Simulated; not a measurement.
**Li3Sb: input, output and frames of a trajectory**

All numbers below come from DFT PBEsol, scalar-relativistic, plane waves, PAW. Cutoff 420 eV, shifted (0.5, 0.5, 0.5 steps) 2×2×2 k-points, Fermi–Dirac smearing of 0.069 eV. The mesh is coarse. No spin polarisation.

16 atoms, starting at 1.02 times the perfect crystal's volume (space group Fm-3m, the cell as given, not relaxed at this level); Nosé–Hoover thermostat at 800 K, fixed cell; 45 steps of 0.75 fs. The run is short and not equilibrated.

Self-consistency was reached.

The run took 100 s on 4 threads of Arm Neoverse N1 (shared host), peak memory 0.68 GiB.

Command:
```bash
dft run input.yaml --threads 4 --pin off --max-ram 5120MiB --backend cpu --events-out ev --progress --plain --runs-dir out
```

Input:
```yaml
crystal:
  lattice:
    - [6.602438352, 0.0, 0.0]
    - [0.0, -6.602438352, 0.0]
    - [0.0, 0.0, -6.602438352]
  atoms:
    - { symbol: Li, position: [0.5, 0.0, 0.0] }
    - { symbol: Li, position: [0.0, 0.5, 0.0] }
    - { symbol: Li, position: [0.0, 0.0, 0.5] }
    - { symbol: Li, position: [0.5, 0.5, 0.5] }
    - { symbol: Li, position: [0.25, 0.25, 0.25] }
    - { symbol: Li, position: [0.75, 0.75, 0.25] }
    - { symbol: Li, position: [0.75, 0.25, 0.75] }
    - { symbol: Li, position: [0.25, 0.75, 0.75] }
    - { symbol: Li, position: [0.75, 0.75, 0.75] }
    - { symbol: Li, position: [0.25, 0.25, 0.75] }
    - { symbol: Li, position: [0.25, 0.75, 0.25] }
    - { symbol: Li, position: [0.75, 0.25, 0.25] }
    - { symbol: Sb, position: [0.0, 0.5, 0.5] }
    - { symbol: Sb, position: [0.5, 0.0, 0.5] }
    - { symbol: Sb, position: [0.5, 0.5, 0.0] }
    - { symbol: Sb, position: [0.0, 0.0, 0.0] }
basis:
  ecutwfc: 420
kpoints:
  mp_grid: { grid: [2, 2, 2], shift: [0.5, 0.5, 0.5] }
hamiltonian:
  xc: pbesol
scf:
  occupations: { method: fermi_dirac, width: 0.0689 }
  lower_state_search: "off"
  convergence: { dr2_threshold: 1.0e-07 }
output:
  forces: true
  stress: true
md:
  timestep: 0.75
  n_steps: 45
  ensemble: nvt_nose_hoover
  temperature: 800.0
  initial_velocities: maxwell_boltzmann
  seed: 72209
```

Output (its end):
```
...
SCF converged after 5 iterations
Free energy (F): -28077.591103 eV
Harris-Foulkes:  -28077.591103 eV  (|F-HF|=5.35e-10)
Internal energy: -28077.591090 eV  (E = F + TS)
E sigma→0 (E₀):  -28077.591096 eV
Entropy (-TS):   -0.000013 eV (-0.001 meV/atom)
Fermi energy:    5.821275 eV
--- Per-component energies (eV) ---
  E_band       = -1821.377245
  E_kinetic    = 1099.498223
  E_local      = -8817.063067  (includes V_loc(G=0)·N_el)
  E_nonlocal   = 1063.868671
  E_hartree    = 3759.907698
  E_xc         = -679.739348
  E_vxc        = -555.410732  (∫ρ·V_xc dr)
  E_paw        = -18242.090041  (= ΣΔE_a)
  E_vpaw       = -2132.086858  (= ΣTr[D̂ρ^β])
  E_aug_tail   = 0.000141  (compensation charges beyond the density's cutoff)
  E_ewald      = -6263.300794
  E_core_change = 1.327428  (= ΣΔE_core)
  E_smearing   = -0.000013  (= −TS)
  E_closure    = -0.000000  (closes the sum)
  Σ components = -28077.591103   (vs F -28077.591103, Δ=0.00e0)
--- Forces (eV/Å), atoms counted from 1 ---
  atom   1  Li    -0.03895596     0.04673334     0.05872315
  atom   2  Li    -0.30830776     0.64465516    -0.30718698
  atom   3  Li     0.35764503    -0.03462213    -0.17592550
  atom   4  Li     0.14959953     0.18885778     0.36588420
  atom   5  Li     0.26355330     0.32497391     0.25021864
  atom   6  Li    -0.30196117     0.81070258    -0.30993631
  atom   7  Li     0.55802439    -0.14611194    -0.42457155
  atom   8  Li    -0.07104522    -0.57131079    -0.04548216
  atom   9  Li    -0.23930430    -0.30999268    -0.41761659
  atom  10  Li    -0.49757139    -0.32231071    -0.11270703
  atom  11  Li    -0.35498062     0.19027984    -0.25855000
  atom  12  Li     0.36482403    -0.29015863     0.21554635
  atom  13  Sb    -0.15481504    -0.04679717    -0.22307997
  atom  14  Sb     0.16385788     0.11861338    -0.04861307
  atom  15  Sb     0.20002155     0.12393609     0.68449836
  atom  16  Sb    -0.09059079    -0.72746286     0.74879370
  max |Σ_I F_I| component: 1.48e-5 eV/Å
--- Stress (GPa, compression-positive) ---
       -0.335456       0.079006       0.057971
        0.079006      -0.245405      -0.418155
        0.057971      -0.418155      -0.578631
  P = ⅓ Tr σ = -0.3865 GPa (-3.865 kbar)
--- MD trajectory: 45 steps, t = 0.0 → 33.8 fs ---
  final state: T = 320.0 K   F+E_penalty+E_count = -28077.59110288 eV   E_kin = 0.620376 eV
  conserved energy: peak-to-peak 5.584e-4 eV (3.490e-5 eV/atom) over 33.8 fs
```

Frames along the run (Å, eV/Å; dE is the potential energy from the first frame):

```xyz
16
Lattice="6.602 0.000 0.000 0.000 -6.602 0.000 0.000 0.000 -6.602" Properties=species:S:1:pos:R:3:forces:R:3 pbc="T T T" time_fs=0.00 dE_eV=0.0000 T_K=800
Li    3.301    0.000    0.000    0.000    0.000    0.000
Li    0.000   -3.301    0.000    0.000    0.000    0.000
Li    0.000    0.000   -3.301    0.000    0.000    0.000
Li    3.301   -3.301   -3.301    0.000    0.000    0.000
Li    1.651   -1.651   -1.651    0.000    0.000    0.000
Li    4.952   -4.952   -1.651    0.000    0.000    0.000
Li    4.952   -1.651   -4.952    0.000    0.000    0.000
Li    1.651   -4.952   -4.952    0.000    0.000    0.000
Li    4.952   -4.952   -4.952    0.000    0.000    0.000
Li    1.651   -1.651   -4.952    0.000    0.000    0.000
Li    1.651   -4.952   -1.651    0.000    0.000    0.000
Li    4.952   -1.651   -1.651    0.000    0.000    0.000
Sb    0.000   -3.301   -3.301    0.000    0.000    0.000
Sb    3.301    0.000   -3.301    0.000    0.000    0.000
Sb    3.301   -3.301    0.000    0.000    0.000    0.000
Sb    0.000    0.000    0.000    0.000    0.000    0.000
16
Lattice="6.602 0.000 0.000 0.000 -6.602 0.000 0.000 0.000 -6.602" Properties=species:S:1:pos:R:3:forces:R:3 pbc="T T T" time_fs=2.25 dE_eV=0.0201 T_K=790
Li    3.303   -0.011   -0.001   -0.009    0.009    0.019
Li    0.029   -3.347    0.021   -0.041    0.067   -0.021
Li   -0.031    0.005   -3.283    0.051   -0.001   -0.029
Li    3.285   -3.317   -3.313    0.019   -0.010    0.057
Li    1.631   -1.668   -1.661    0.021    0.029    0.033
Li    4.967   -5.001   -1.625   -0.038    0.139   -0.038
Li    4.914   -1.647   -4.920    0.110   -0.028   -0.094
Li    1.659   -4.926   -4.945   -0.018   -0.080   -0.006
Li    4.964   -4.933   -4.927   -0.028   -0.038   -0.065
Li    1.676   -1.632   -4.940   -0.091   -0.033   -0.032
Li    1.673   -4.969   -1.636   -0.050    0.027   -0.034
Li    4.929   -1.634   -1.666    0.063   -0.087    0.065
Sb    0.002   -3.304   -3.297   -0.009    0.003    0.006
Sb    3.301    0.000   -3.298   -0.003    0.039    0.007
Sb    3.296   -3.303   -0.009    0.033    0.012    0.047
Sb    0.005    0.008   -0.005   -0.010   -0.048    0.085
16
Lattice="6.602 0.000 0.000 0.000 -6.602 0.000 0.000 0.000 -6.602" Properties=species:S:1:pos:R:3:forces:R:3 pbc="T T T" time_fs=5.25 dE_eV=0.1071 T_K=745
Li    3.305   -0.026   -0.003   -0.022    0.019    0.043
Li    0.067   -3.407    0.049   -0.090    0.151   -0.054
Li   -0.071    0.011   -3.258    0.122   -0.005   -0.069
Li    3.264   -3.338   -3.328    0.041   -0.018    0.130
Li    1.605   -1.691   -1.675    0.049    0.068    0.080
Li    4.987   -5.065   -1.591   -0.104    0.328   -0.095
Li    4.864   -1.643   -4.878    0.249   -0.073   -0.210
Li    1.671   -4.894   -4.935   -0.037   -0.188   -0.012
Li    4.979   -4.909   -4.894   -0.066   -0.089   -0.150
Li    1.709   -1.607   -4.924   -0.213   -0.081   -0.077
Li    1.702   -4.992   -1.616   -0.114    0.060   -0.079
Li    4.900   -1.613   -1.685    0.141   -0.199    0.146
Sb    0.004   -3.308   -3.290   -0.024    0.011    0.010
Sb    3.300    0.001   -3.295   -0.009    0.107    0.023
Sb    3.289   -3.304   -0.021    0.077    0.031    0.112
Sb    0.012    0.018   -0.012   -0.002   -0.121    0.202
16
Lattice="6.602 0.000 0.000 0.000 -6.602 0.000 0.000 0.000 -6.602" Properties=species:S:1:pos:R:3:forces:R:3 pbc="T T T" time_fs=7.50 dE_eV=0.2122 T_K=691
Li    3.307   -0.037   -0.003   -0.032    0.025    0.060
Li    0.095   -3.451    0.070   -0.123    0.210   -0.084
Li   -0.100    0.016   -3.240    0.175   -0.010   -0.099
Li    3.248   -3.353   -3.338    0.056   -0.019    0.182
Li    1.585   -1.707   -1.684    0.072    0.098    0.118
Li    5.001   -5.110   -1.566   -0.165    0.471   -0.141
Li    4.829   -1.640   -4.849    0.348   -0.112   -0.290
Li    1.679   -4.870   -4.928   -0.047   -0.268   -0.015
Li    4.991   -4.892   -4.871   -0.096   -0.127   -0.211
Li    1.732   -1.589   -4.913   -0.302   -0.119   -0.113
Li    1.723   -5.009   -1.602   -0.159    0.083   -0.111
Li    4.879   -1.599   -1.699    0.193   -0.280    0.202
Sb    0.005   -3.311   -3.286   -0.036    0.018    0.009
Sb    3.299    0.002   -3.292   -0.014    0.168    0.038
Sb    3.284   -3.306   -0.030    0.111    0.049    0.162
Sb    0.017    0.026   -0.017    0.018   -0.186    0.294
16
Lattice="6.602 0.000 0.000 0.000 -6.602 0.000 0.000 0.000 -6.602" Properties=species:S:1:pos:R:3:forces:R:3 pbc="T T T" time_fs=10.50 dE_eV=0.3927 T_K=598
Li    3.309   -0.051   -0.004   -0.044    0.029    0.080
Li    0.131   -3.507    0.096   -0.164    0.288   -0.128
Li   -0.137    0.022   -3.218    0.244   -0.019   -0.140
Li    3.228   -3.375   -3.350    0.074   -0.013    0.247
Li    1.560   -1.728   -1.696    0.104    0.140    0.168
Li    5.018   -5.165   -1.535   -0.259    0.658   -0.209
Li    4.786   -1.638   -4.813    0.468   -0.166   -0.387
Li    1.690   -4.842   -4.919   -0.055   -0.369   -0.016
Li    5.004   -4.870   -4.842   -0.136   -0.177   -0.287
Li    1.759   -1.567   -4.899   -0.414   -0.172   -0.159
Li    1.749   -5.031   -1.584   -0.214    0.110   -0.150
Li    4.853   -1.583   -1.715    0.255   -0.380    0.269
Sb    0.007   -3.314   -3.279   -0.054    0.026    0.003
Sb    3.298    0.002   -3.288   -0.021    0.257    0.061
Sb    3.277   -3.308   -0.042    0.153    0.073    0.229
Sb    0.023    0.036   -0.024    0.063   -0.285    0.419
16
Lattice="6.602 0.000 0.000 0.000 -6.602 0.000 0.000 0.000 -6.602" Properties=species:S:1:pos:R:3:forces:R:3 pbc="T T T" time_fs=12.75 dE_eV=0.5463 T_K=519
Li    3.310   -0.061   -0.003   -0.051    0.032    0.092
Li    0.157   -3.546    0.115   -0.194    0.345   -0.163
Li   -0.162    0.026   -3.202    0.292   -0.026   -0.169
Li    3.214   -3.391   -3.356    0.086   -0.003    0.290
Li    1.542   -1.743   -1.703    0.129    0.171    0.205
Li    5.029   -5.201   -1.513   -0.335    0.788   -0.261
Li    4.758   -1.638   -4.789    0.548   -0.205   -0.449
Li    1.697   -4.825   -4.912   -0.058   -0.440   -0.016
Li    5.014   -4.856   -4.822   -0.165   -0.211   -0.339
Li    1.777   -1.551   -4.890   -0.490   -0.211   -0.190
Li    1.767   -5.046   -1.572   -0.250    0.128   -0.178
Li    4.835   -1.574   -1.724    0.295   -0.446    0.312
Sb    0.009   -3.317   -3.275   -0.068    0.032   -0.006
Sb    3.297    0.003   -3.285   -0.024    0.323    0.079
Sb    3.272   -3.309   -0.051    0.182    0.091    0.279
Sb    0.029    0.043   -0.028    0.105   -0.366    0.513
16
Lattice="6.602 0.000 0.000 0.000 -6.602 0.000 0.000 0.000 -6.602" Properties=species:S:1:pos:R:3:forces:R:3 pbc="T T T" time_fs=15.75 dE_eV=0.7535 T_K=413
Li    3.310   -0.075   -0.002   -0.060    0.034    0.105
Li    0.189   -3.595    0.139   -0.232    0.419   -0.210
Li   -0.193    0.032   -3.183    0.348   -0.034   -0.203
Li    3.195   -3.412   -3.362    0.102    0.015    0.341
Li    1.520   -1.760   -1.710    0.162    0.211    0.249
Li    5.039   -5.240   -1.487   -0.434    0.940   -0.328
Li    4.726   -1.640   -4.762    0.635   -0.251   -0.516
Li    1.707   -4.805   -4.904   -0.058   -0.523   -0.014
Li    5.024   -4.838   -4.801   -0.202   -0.253   -0.398
Li    1.794   -1.533   -4.881   -0.574   -0.259   -0.223
Li    1.788   -5.065   -1.558   -0.292    0.148   -0.210
Li    4.816   -1.567   -1.734    0.337   -0.515    0.355
Sb    0.011   -3.321   -3.269   -0.086    0.035   -0.023
Sb    3.297    0.004   -3.281   -0.024    0.399    0.099
Sb    3.265   -3.311   -0.062    0.214    0.112    0.345
Sb    0.035    0.053   -0.034    0.163   -0.477    0.632
16
Lattice="6.602 0.000 0.000 0.000 -6.602 0.000 0.000 0.000 -6.602" Properties=species:S:1:pos:R:3:forces:R:3 pbc="T T T" time_fs=18.00 dE_eV=0.8950 T_K=340
Li    3.310   -0.085    0.000   -0.064    0.034    0.110
Li    0.211   -3.629    0.154   -0.258    0.472   -0.243
Li   -0.214    0.036   -3.170    0.382   -0.040   -0.224
Li    3.182   -3.428   -3.363    0.113    0.032    0.372
Li    1.505   -1.772   -1.714    0.186    0.239    0.278
Li    5.044   -5.262   -1.470   -0.498    1.030   -0.370
Li    4.707   -1.643   -4.746    0.684   -0.277   -0.551
Li    1.713   -4.795   -4.897   -0.056   -0.574   -0.013
Li    5.031   -4.827   -4.787   -0.226   -0.280   -0.434
Li    1.802   -1.521   -4.875   -0.623   -0.290   -0.241
Li    1.801   -5.078   -1.550   -0.318    0.160   -0.230
Li    4.803   -1.566   -1.738    0.361   -0.549    0.377
Sb    0.012   -3.324   -3.264   -0.100    0.034   -0.040
Sb    3.296    0.005   -3.278   -0.018    0.439    0.108
Sb    3.260   -3.312   -0.071    0.233    0.125    0.392
Sb    0.041    0.060   -0.039    0.200   -0.557    0.708
16
Lattice="6.602 0.000 0.000 0.000 -6.602 0.000 0.000 0.000 -6.602" Properties=species:S:1:pos:R:3:forces:R:3 pbc="T T T" time_fs=21.00 dE_eV=1.0434 T_K=265
Li    3.310   -0.098    0.004   -0.067    0.035    0.113
Li    0.238   -3.668    0.173   -0.287    0.537   -0.281
Li   -0.237    0.041   -3.156    0.414   -0.045   -0.242
Li    3.166   -3.449   -3.361    0.127    0.059    0.402
Li    1.486   -1.785   -1.716    0.216    0.274    0.307
Li    5.044   -5.279   -1.451   -0.556    1.106   -0.408
Li    4.690   -1.651   -4.730    0.722   -0.295   -0.576
Li    1.721   -4.788   -4.889   -0.052   -0.626   -0.012
Li    5.036   -4.816   -4.774   -0.251   -0.308   -0.468
Li    1.807   -1.509   -4.870   -0.663   -0.322   -0.250
Li    1.816   -5.093   -1.540   -0.344    0.174   -0.251
Li    4.791   -1.571   -1.739    0.383   -0.567    0.387
Sb    0.014   -3.328   -3.258   -0.116    0.028   -0.068
Sb    3.295    0.007   -3.274   -0.001    0.461    0.108
Sb    3.254   -3.313   -0.082    0.250    0.137    0.453
Sb    0.048    0.069   -0.044    0.227   -0.648    0.786
16
Lattice="6.602 0.000 0.000 0.000 -6.602 0.000 0.000 0.000 -6.602" Properties=species:S:1:pos:R:3:forces:R:3 pbc="T T T" time_fs=23.25 dE_eV=1.1134 T_K=230
Li    3.309   -0.107    0.008   -0.067    0.037    0.111
Li    0.256   -3.694    0.184   -0.304    0.579   -0.303
Li   -0.251    0.044   -3.147    0.427   -0.047   -0.247
Li    3.155   -3.464   -3.356    0.136    0.082    0.417
Li    1.474   -1.792   -1.714    0.234    0.295    0.320
Li    5.040   -5.284   -1.441   -0.572    1.127   -0.420
Li    4.683   -1.659   -4.723    0.729   -0.295   -0.578
Li    1.727   -4.788   -4.882   -0.050   -0.650   -0.012
Li    5.039   -4.809   -4.768   -0.264   -0.323   -0.483
Li    1.805   -1.502   -4.869   -0.673   -0.338   -0.245
Li    1.824   -5.104   -1.535   -0.358    0.181   -0.262
Li    4.785   -1.579   -1.737    0.391   -0.558    0.380
Sb    0.016   -3.330   -3.253   -0.128    0.020   -0.093
Sb    3.294    0.009   -3.271    0.018    0.451    0.098
Sb    3.249   -3.315   -0.090    0.256    0.141    0.496
Sb    0.053    0.075   -0.047    0.224   -0.701    0.822
16
Lattice="6.602 0.000 0.000 0.000 -6.602 0.000 0.000 0.000 -6.602" Properties=species:S:1:pos:R:3:forces:R:3 pbc="T T T" time_fs=26.25 dE_eV=1.1438 T_K=215
Li    3.307   -0.119    0.014   -0.063    0.039    0.102
Li    0.276   -3.721    0.197   -0.319    0.622   -0.321
Li   -0.265    0.048   -3.137    0.428   -0.047   -0.241
Li    3.142   -3.484   -3.345    0.146    0.113    0.423
Li    1.460   -1.798   -1.709    0.253    0.316    0.323
Li    5.028   -5.277   -1.431   -0.550    1.102   -0.412
Li    4.681   -1.673   -4.720    0.712   -0.274   -0.558
Li    1.734   -4.795   -4.874   -0.050   -0.661   -0.017
Li    5.039   -4.805   -4.766   -0.271   -0.333   -0.486
Li    1.795   -1.497   -4.869   -0.658   -0.349   -0.224
Li    1.830   -5.115   -1.532   -0.368    0.188   -0.270
Li    4.781   -1.596   -1.730    0.393   -0.516    0.353
Sb    0.017   -3.334   -3.247   -0.141    0.004   -0.129
Sb    3.293    0.011   -3.267    0.053    0.398    0.070
Sb    3.243   -3.316   -0.100    0.255    0.141    0.551
Sb    0.060    0.084   -0.052    0.180   -0.744    0.836
16
Lattice="6.602 0.000 0.000 0.000 -6.602 0.000 0.000 0.000 -6.602" Properties=species:S:1:pos:R:3:forces:R:3 pbc="T T T" time_fs=28.50 dE_eV=1.1203 T_K=228
Li    3.305   -0.128    0.020   -0.058    0.041    0.092
Li    0.289   -3.737    0.203   -0.323    0.643   -0.326
Li   -0.272    0.051   -3.132    0.418   -0.045   -0.229
Li    3.133   -3.497   -3.334    0.150    0.137    0.417
Li    1.452   -1.801   -1.703    0.262    0.326    0.313
Li    5.014   -5.263   -1.427   -0.501    1.046   -0.390
Li    4.686   -1.686   -4.723    0.680   -0.246   -0.528
Li    1.739   -4.805   -4.868   -0.053   -0.652   -0.023
Li    5.037   -4.804   -4.768   -0.268   -0.332   -0.477
Li    1.782   -1.496   -4.872   -0.627   -0.348   -0.198
Li    1.832   -5.123   -1.531   -0.370    0.191   -0.272
Li    4.781   -1.613   -1.722    0.388   -0.463    0.321
Sb    0.018   -3.337   -3.242   -0.148   -0.010   -0.157
Sb    3.293    0.013   -3.264    0.084    0.332    0.040
Sb    3.239   -3.317   -0.108    0.247    0.138    0.591
Sb    0.066    0.089   -0.054    0.120   -0.757    0.825
16
Lattice="6.602 0.000 0.000 0.000 -6.602 0.000 0.000 0.000 -6.602" Properties=species:S:1:pos:R:3:forces:R:3 pbc="T T T" time_fs=31.50 dE_eV=1.0379 T_K=272
Li    3.301   -0.139    0.028   -0.048    0.044    0.075
Li    0.303   -3.750    0.208   -0.318    0.653   -0.320
Li   -0.277    0.054   -3.128    0.389   -0.040   -0.202
Li    3.123   -3.514   -3.313    0.152    0.167    0.394
Li    1.444   -1.800   -1.690    0.266    0.329    0.284
Li    4.991   -5.233   -1.426   -0.399    0.927   -0.347
Li    4.699   -1.706   -4.732    0.617   -0.193   -0.474
Li    1.745   -4.827   -4.860   -0.061   -0.616   -0.034
Li    5.031   -4.806   -4.776   -0.255   -0.323   -0.449
Li    1.757   -1.499   -4.877   -0.562   -0.337   -0.153
Li    1.831   -5.130   -1.534   -0.364    0.192   -0.267
Li    4.786   -1.641   -1.708    0.377   -0.372    0.265
Sb    0.020   -3.341   -3.236   -0.154   -0.031   -0.195
Sb    3.292    0.015   -3.259    0.129    0.218   -0.009
Sb    3.233   -3.318   -0.118    0.225    0.130    0.644
Sb    0.074    0.097   -0.057    0.008   -0.748    0.787
16
Lattice="6.602 0.000 0.000 0.000 -6.602 0.000 0.000 0.000 -6.602" Properties=species:S:1:pos:R:3:forces:R:3 pbc="T T T" time_fs=33.75 dE_eV=0.9495 T_K=320
Li    3.298   -0.147    0.035   -0.039    0.047    0.059
Li    0.310   -3.755    0.209   -0.308    0.645   -0.307
Li   -0.277    0.055   -3.127    0.358   -0.035   -0.176
Li    3.117   -3.525   -3.295    0.150    0.189    0.366
Li    1.440   -1.797   -1.679    0.264    0.325    0.250
Li    4.970   -5.203   -1.429   -0.302    0.811   -0.310
Li    4.714   -1.723   -4.743    0.558   -0.146   -0.425
Li    1.749   -4.848   -4.854   -0.071   -0.571   -0.045
Li    5.025   -4.811   -4.786   -0.239   -0.310   -0.418
Li    1.734   -1.503   -4.882   -0.498   -0.322   -0.113
Li    1.827   -5.134   -1.538   -0.355    0.190   -0.259
Li    4.793   -1.665   -1.695    0.365   -0.290    0.216
Sb    0.021   -3.343   -3.232   -0.155   -0.047   -0.223
Sb    3.291    0.018   -3.256    0.164    0.119   -0.049
Sb    3.228   -3.319   -0.125    0.200    0.124    0.684
Sb    0.079    0.102   -0.059   -0.091   -0.727    0.749
```